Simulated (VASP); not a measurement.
The system is YN.

```
CELL_PARAMETERS angstrom
4.03987 0.00000 0.00000
-2.01993 3.49863 0.00000
0.00000 0.00000 4.92983
ATOMIC_POSITIONS crystal
Y 0.33333 0.66667 0.75000
Y 0.66667 0.33333 0.25000
N 0.33333 0.66667 0.25000
N 0.66667 0.33333 0.75000
```

The cell comes from a database or a generator and needn't be the stable form of this composition.

Base run:

* Program: VASP 6.6.1
* Functional: PBE
* Dispersion: D4
* Potentials or basis: VASP PAW PBE potentials, release 64 (Y_sv, N)
* Cutoff: 520 eV
* k mesh: 6 × 6 × 5
* Occupations: gaussian, width 0.01 eV
* Spin: no spin polarisation

Its results: band gap on the k mesh 0.74 eV, indirect (least direct gap 1.01 eV); pressure -4.0 GPa.

**Question.** The run is repeated on the same cell with these changes: k mesh from 6 × 6 × 5 to 8 × 8 × 6; further incar settings from ALGO = Normal; EDIFF = 1e-06; NBANDS = 24 to ALGO = Normal; EDIFF = 1e-07; NBANDS = 24. What comes out?

**Answer.** Band gap on the k mesh 0.85 eV, indirect (least direct gap 1.18 eV); pressure -4.0 GPa.

Caveats: an odd mesh through Γ misses points on the zone boundary, where band edges often lie (some runs).

Timing: of two timed runs behind this (PBE+D4 single point; inputs of 4 atoms), the shorter took 26 s of wall time and the longer 46 s, on one MPI rank of AMD EPYC 9R45 (Zen 5). Launch command: `mpirun -np 1 vasp_std > vasp.out`. The hosts were shared, so the times are rough.
